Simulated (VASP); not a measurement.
# YbAs (Fm-3m) in VASP: a series of runs

One crystal, YbAs, is run at these levels: LDA; tasks: single point.

All numbers are computed with VASP 6.6.1; they aren't measurements. Logs are shortened: lines on timing, memory, paths and dates and some standing lists are left out, and cuts for length are marked.

## 1. The crystal as given

The structure is cubic, space group Fm-3m (No. 225). The conventional cell has a = 5.623 Å, b = 5.623 Å, c = 5.623 Å, α = 90.00°, β = 90.00°, γ = 90.00°. Around Yb (site symmetry m-3m) lie 6 As at 2.81 Å. As (site symmetry m-3m) is surrounded by 6 Yb at 2.81 Å.

## 2. Single point, LDA

INCAR reads:

```
PREC = Accurate
ENCUT = 520
EDIFF = 1E-7
ISMEAR = -1
SIGMA = 0.05
LREAL = F
LASPH = T
NELM = 100
ALGO = Normal
ISIF = 2
LWAVE = F
LCHARG = F
GGA = CA
NBANDS = 22
```

KPOINTS reads:

```
Automatic mesh
0
Gamma
  7 7 7
```

POSCAR reads:

```
YbAs
1.0
    0.0000000000      2.8115284407      2.8115284407
    2.8115284407      0.0000000000      2.8115284407
    2.8115284407      2.8115284407      0.0000000000
Yb As
1 1
Direct
    0.0000000000      0.0000000000      0.0000000000
    0.5000000000      0.5000000000      0.5000000000
```

Potentials or basis: VASP PAW PBE potentials, release 64 (Yb, As).

Started as:

```bash
> cat potpaw_PBE.64/Yb/POTCAR potpaw_PBE.64/As/POTCAR > POTCAR
> mpirun -np 1 vasp_std > vasp.out
```

OUTCAR:

```text
PREC = Accurate
   ENCUT = 520
   EDIFF = 1E-7
   ISMEAR = -1
   LREAL = F
   LASPH = T
   NELM = 100
   ISIF = 2
   GGA = CA

 ion  position               nearest neighbor table
   1  0.000  0.000  0.000-   2 2.81   2 2.81   2 2.81   2 2.81   2 2.81   2 2.81
   2  0.500  0.500  0.500-   1 2.81   1 2.81   1 2.81   1 2.81   1 2.81   1 2.81

  LATTYP: Found a face centered cubic cell.
 ALAT       =     5.6230568814

  Lattice vectors:

 A1 = (   0.0000000000,   2.8115284407,   2.8115284407)
 A2 = (   2.8115284407,   0.0000000000,   2.8115284407)
 A3 = (   2.8115284407,   2.8115284407,   0.0000000000)

Analysis of symmetry for initial positions (statically):
=====================================================================
 Subroutine PRICEL returns:
 Original cell was already a primitive cell.

 Routine SETGRP: Setting up the symmetry group for a
 face centered cubic supercell.

 Subroutine GETGRP returns: Found 48 space group operations
 (whereof 48 operations were pure point group operations)
 out of a pool of 48 trial point group operations.

The static configuration has the point symmetry O_h .

Analysis of symmetry for dynamics (positions and initial velocities):
=====================================================================
 Subroutine PRICEL returns:
 Original cell was already a primitive cell.

 Routine SETGRP: Setting up the symmetry group for a
 face centered cubic supercell.

 Subroutine GETGRP returns: Found 48 space group operations
 (whereof 48 operations were pure point group operations)
 out of a pool of 48 trial point group operations.

The dynamic configuration has the point symmetry O_h .

 Subroutine INISYM returns: Found 48 space group operations
 (whereof 48 operations are pure point group operations),
 and found     1 'primitive' translations

----------------------------------------------------------------------------------------

                                     Primitive cell

  volume of cell :      44.4485

  direct lattice vectors                    reciprocal lattice vectors
     0.000000000  2.811528441  2.811528441    -0.177839211  0.177839211  0.177839211
     2.811528441  0.000000000  2.811528441     0.177839211 -0.177839211  0.177839211
     2.811528441  2.811528441  0.000000000     0.177839211  0.177839211 -0.177839211

  length of vectors
     3.976101652  3.976101652  3.976101652     0.308026549  0.308026549  0.308026549

  position of ions in fractional coordinates (direct lattice)
     0.000000000  0.000000000  0.000000000
     0.500000000  0.500000000  0.500000000

  ion indices of the primitive-cell ions
   primitive index   ion index
                 1           1
                 2           2

----------------------------------------------------------------------------------------

 KPOINTS: Automatic mesh

Automatic generation of k-mesh.
 Grid dimensions read from file:
 generate k-points for:    7    7    7

 Generating k-lattice:

  Cartesian coordinates                     Fractional coordinates (reciprocal lattice)
    -0.025405602  0.025405602  0.025405602     0.142857143  0.000000000  0.000000000
     0.025405602 -0.025405602  0.025405602     0.000000000  0.142857143  0.000000000
     0.025405602  0.025405602 -0.025405602     0.000000000  0.000000000  0.142857143

  Length of vectors
     0.044003793  0.044003793  0.044003793

  Shift w.r.t. Gamma in fractional coordinates (k-lattice)
     0.000000000  0.000000000  0.000000000

 Subroutine IBZKPT returns following result:
 ===========================================

 Found     20 irreducible k-points:

 Following reciprocal coordinates:
            Coordinates               Weight
  0.000000  0.000000  0.000000      1.000000
  0.142857  0.000000  0.000000      8.000000
  0.285714  0.000000  0.000000      8.000000
  0.428571  0.000000  0.000000      8.000000
  0.142857  0.142857  0.000000      6.000000
  0.285714  0.142857  0.000000     24.000000
[... 12 lines left out ...]
 -0.428571  0.428571  0.142857     24.000000
 -0.285714  0.428571  0.142857     24.000000
   k-points           NKPTS =     20   k-points in BZ     NKDIM =     20   number of bands    NBANDS=     22
   number of dos      NEDOS =    301   number of ions     NIONS =      2
   total plane-waves  NPLWV =  27000
   dimension x,y,z NGX =    30 NGY =   30 NGZ =   30
   dimension x,y,z NGXF=    60 NGYF=   60 NGZF=   60
   ions per type =               1   1
   NGX,Y,Z   is equivalent  to a cutoff of  12.54, 12.54, 12.54 a.u.
   NGXF,Y,Z  is equivalent  to a cutoff of  25.09, 25.09, 25.09 a.u.
 SYSTEM =  unknown system
   PREC   = accura    normal or accurate (medium, high low for compatibility)
   ISTART =      0    job   : 0-new  1-cont  2-samecut
   ICHARG =      2    charge: 1-file 2-atom 10-const
   ISPIN  =      1    spin polarized calculation?
   LNONCOLLINEAR =      F non collinear calculations
   LSORBIT =      F    spin-orbit coupling
   LASPH  =      T    aspherical Exc in radial PAW
   ENCUT  =  520.0 eV  38.22 Ry    6.18 a.u.   7.39  7.39  7.39*2*pi/ulx,y,z
   NELM   =    100;   NELMIN=  2; NELMDL= -5     # of ELM steps
   EDIFF  = 0.1E-06   stopping-criterion for ELM
   LREAL  =      F    real-space projection
   EDIFFG = 0.1E-05   stopping-criterion for IOM
   NSW    =      0    number of steps for IOM
   IBRION =     -1    ionic relax: 0-MD 1-quasi-New 2-CG
   NFREE  =      0    steps in history (QN), initial steepest desc. (CG)
   ISIF   =      2    stress and relaxation
   ISYM   =      2    0-nonsym 1-usesym 2-fastsym
   POTIM  = 0.5000    time-step for ionic-motion
   TEBEG  =    0.0;   TEEND  =   0.0 temperature during run
   PSTRESS=    0.0 pullay stress
   NELECT =      29.0000    total number of electrons
   NUPDOWN=      -1.0000    fix difference up-down
   EMIN   =  10.00;   EMAX   =-10.00  energy-range for DOS
   EFERMI =   0.00;   METHOD = LEGACY
   ISMEAR =    -1;   SIGMA  =   0.05  broadening in eV -4-tet -1-fermi 0-gaus
   EFERMI_NEDOS =   21; number of points for ismear=-14 and -15
   IALGO  =     38    algorithm
   IMIX   =      4    mixing-type and parameters
     AMIX     =   0.40;   BMIX     =  1.00
     AMIX_MAG =   1.60;   BMIX_MAG =  1.00
  volume/ion in A,a.u.               =      22.22       149.98
  Fermi-wavevector in a.u.,A,eV,Ry     =   1.419891  2.683205 27.430577  2.016091
  Thomas-Fermi vector in A             =   2.540864
   LORBIT       =      0    0 simple, 1 ext, 2 COOP (PROOUT), +10 PAW based schemes
   GGA     = CA    functional components
   LHFCALC =     F    Hartree Fock is set to
   AEXX    =    0.0000 exact exchange contribution
   IVDW    =     0    specifies the selected vdW correction
   LEPSILON=     F    determine dielectric tensor
   LRPA    =     F    only Hartree local field effects (RPA)
 non-spin polarized calculation
  energy-cutoff  :      520.00
  volume of cell :       44.45
 maximum number of plane-waves:      1243
 NGX is ok and might be reduce to    30
   NGX = 15   NGY = 15   NGZ = 15

 number of electron      29.0000010 magnetization

 Free energy of the ion-electron system (eV)
  ---------------------------------------------------
  ext. energy  EPLUGINS =         0.00000000
  ---------------------------------------------------
  free energy    TOTEN  =       -12.05354093 eV

  energy without entropy =      -12.03045267  energy(sigma->0) =      -12.04199680

 E-fermi :   2.7998     XC(G=0): -11.0937

 val. band max:        2.7903890979   @ k =   0.1429   0.1429   0.0000
 cond. band min:       2.8198632403   @ k =   0.2857   0.1429   0.0000
 fundamental gap:      0.0294741424
 Fermi energy:         2.7998488590

 k-point     1 :       0.0000    0.0000    0.0000
  band No.  band energies     occupation
      1     -47.9007      2.00000
      2     -20.2552      2.00000
      3     -20.2552      2.00000
      4     -20.2552      2.00000
      5      -8.1722      2.00000
      6       2.0385      2.00000
[... 14 lines left out ...]
     21       7.3535      0.00000
     22      11.8360      0.00000

 k-point     2 :       0.1429    0.0000    0.0000
  band No.  band energies     occupation
      1     -47.8993      2.00000
      2     -20.3021      2.00000
      3     -20.2584      2.00000
      4     -20.2584      2.00000
      5      -7.9015      2.00000
      6       1.6892      2.00000
[... 14 lines left out ...]
     21       8.8760      0.00000
     22      12.7711      0.00000

 k-point     3 :       0.2857    0.0000    0.0000
  band No.  band energies     occupation
      1     -47.8964      2.00000
      2     -20.4047      2.00000
      3     -20.2658      2.00000
      4     -20.2658      2.00000
      5      -7.2042      2.00000
      6       0.1208      2.00000
[... 14 lines left out ...]
     21      10.6294      0.00000
     22      13.3810      0.00000

 k-point     4 :       0.4286    0.0000    0.0000
  band No.  band energies     occupation
      1     -47.8940      2.00000
      2     -20.4844      2.00000
      3     -20.2716      2.00000
      4     -20.2716      2.00000
      5      -6.4855      2.00000
      6      -1.2262      2.00000
[... 14 lines left out ...]
     21      11.5670      0.00000
     22      13.3467      0.00000

 k-point     5 :       0.1429    0.1429    0.0000
  band No.  band energies     occupation
      1     -47.8989      2.00000
      2     -20.2970      2.00000
      3     -20.2695      2.00000
      4     -20.2695      2.00000
      5      -7.8327      2.00000
      6       1.4628      2.00000
[... 14 lines left out ...]
     21      10.2504      0.00000
     22      13.0533      0.00000

 k-point     6 :       0.2857    0.1429    0.0000
  band No.  band energies     occupation
      1     -47.8965      2.00000
      2     -20.3718      2.00000
      3     -20.2817      2.00000
      4     -20.2765      2.00000
      5      -7.3391      2.00000
      6       0.4515      2.00000
[... 14 lines left out ...]
     21      11.8692      0.00000
     22      13.7430      0.00000

 k-point     7 :       0.4286    0.1429    0.0000
  band No.  band energies     occupation
      1     -47.8939      2.00000
      2     -20.4521      2.00000
      3     -20.2902      2.00000
      4     -20.2859      2.00000
      5      -6.6928      2.00000
      6      -0.6641      2.00000
[... 224 lines left out ...]
      6       0.5438      2.00000
[... 14 lines left out ...]
     21      10.8282      0.00000
     22      14.2438      0.00000

 k-point    17 :       0.4286    0.2857    0.1429
  band No.  band energies     occupation
      1     -47.8942      2.00000
      2     -20.4092      2.00000
      3     -20.3206      2.00000
      4     -20.2829      2.00000
      5      -6.9309      2.00000
      6      -0.1079      2.00000
[... 14 lines left out ...]
     21      11.5505      0.00000
     22      13.6639      0.00000

 k-point    18 :      -0.4286    0.2857    0.1429
  band No.  band energies     occupation
      1     -47.8925      2.00000
      2     -20.4395      2.00000
      3     -20.3423      2.00000
      4     -20.2967      2.00000
      5      -6.5712      2.00000
      6      -0.4414      2.00000
[... 14 lines left out ...]
     21      11.5753      0.00000
     22      13.6267      0.00000

 k-point    19 :      -0.4286    0.4286    0.1429
  band No.  band energies     occupation
      1     -47.8916      2.00000
      2     -20.4257      2.00000
      3     -20.3492      2.00000
      4     -20.3270      2.00000
      5      -6.7385      2.00000
      6       0.3186      2.00000
[... 14 lines left out ...]
     21      10.8599      0.00000
     22      14.0641      0.00000

 k-point    20 :      -0.2857    0.4286    0.1429
  band No.  band energies     occupation
      1     -47.8914      2.00000
      2     -20.3969      2.00000
      3     -20.3930      2.00000
      4     -20.3213      2.00000
      5      -6.6000      2.00000
      6       0.3312      2.00000
[... 14 lines left out ...]
     21      12.4545      0.00000
     22      14.0078      0.00000

------------------------ aborting loop because EDIFF is reached ----------------------------------------

  FORCE on cell =-STRESS in cart. coord.  units (eV):
  Direction    XX          YY          ZZ          XY          YZ          ZX
  --------------------------------------------------------------------------------------
  -------------------------------------------------------------------------------------
  Total        0.1213930      0.1213930      0.1213930     -0.0000000      0.0000000     -0.0000000
  in kB        4.3756916      4.3756916      4.3756916     -0.0000000      0.0000000     -0.0000000
  external PRESSURE =       4.3756916 kB  Pullay stress =       0.0000000 kB

 VOLUME and BASIS-vectors are now :
 -----------------------------------------------------------------------------
  energy-cutoff  :      520.00
  volume of cell :       44.45
      direct lattice vectors                 reciprocal lattice vectors
     0.000000000  2.811528441  2.811528441    -0.177839211  0.177839211  0.177839211
     2.811528441  0.000000000  2.811528441     0.177839211 -0.177839211  0.177839211
     2.811528441  2.811528441  0.000000000     0.177839211  0.177839211 -0.177839211

 POSITION                                       TOTAL-FORCE (eV/Angst)
 -----------------------------------------------------------------------------------
      0.00000      0.00000      0.00000         0.000000      0.000000      0.000000
      2.81153      2.81153      2.81153        -0.000000     -0.000000     -0.000000
 -----------------------------------------------------------------------------------
    total drift:                               -0.000000      0.000000      0.000000

  FREE ENERGIE OF THE ION-ELECTRON SYSTEM (eV)
  ---------------------------------------------------
  free  energy   TOTEN  =       -12.0535409334 eV

  energy  without entropy=      -12.0304526743  energy(sigma->0) =      -12.04199680
```

It took 29 s on 1 thread of AMD EPYC 9R45 (Zen 5), shared host; peak memory 0.14 GiB.

What came out:

```
Free energy            : -12.0535 eV
Pressure               : 0.4 GPa
Band gap on the k mesh : none (metal or under the smearing width)
```

Caveat: the PAW data sets were made with another functional, which shifts forces and pressure a little; without U or exact exchange the f levels are misplaced, which can shift volumes.

## 3. Single point, LDA

This run uses another cell than the first one, of 23.12 Å³/atom, 1.041 times its volume.

INCAR reads:

```
SYSTEM = YbAs
ALGO = Normal
EDIFF = 1E-7
ENCUT = 520
GGA = CA
ISIF = 2
ISMEAR = -1
LASPH = .True.
LCHARG = .True.
LELF = .True.
LREAL = .False.
LVHAR = .True.
LWAVE = .False.
NBANDS = 22
NELM = 100
PREC = Accurate
SIGMA = 0.05
```

KPOINTS reads:

```
k-points
0
Gamma
  7 7 7
  0 0 0
```

POSCAR reads:

```
YbAs
1.0
    0.0000000000      2.8490000000      2.8490000000
    2.8490000000      0.0000000000      2.8490000000
    2.8490000000      2.8490000000      0.0000000000
Yb As
1 1
Direct
    0.0000000000      0.0000000000      0.0000000000
    0.5000000000      0.5000000000      0.5000000000
```

Potentials or basis: VASP PAW PBE potentials, release 64 (Yb, As).

Started as:

```bash
> cat potpaw_PBE.64/Yb/POTCAR potpaw_PBE.64/As/POTCAR > POTCAR
> mpirun -np 1 vasp_std > vasp.out
```

It took 31 s on 1 thread of AMD EPYC 9R45 (Zen 5), shared host; peak memory 0.14 GiB.

The run converged. Its results:

| Property | Result |
| --- | --- |
| Free energy | -12.0429 eV |
| Pressure | -2.3 GPa |
| Band gap on the k mesh | none (metal or under the smearing width) |

Levels at points of the mesh, in eV from the Fermi level:
```tsv
k point	band 11	band 12	band 13	band 14	band 15	band 16	band 17	band 18	band 19	band 20
(0.00, 0.00, 0.00)	-0.33	-0.33	1.59	1.59	1.59	2.77	2.77	2.77	3.82	3.82
```

Caveat: the PAW data sets were made with another functional, which shifts forces and pressure a little; without U or exact exchange the f levels are misplaced, which can shift volumes. Spin polarisation is off, so any magnetic state and its effect on volume and gap are missing.
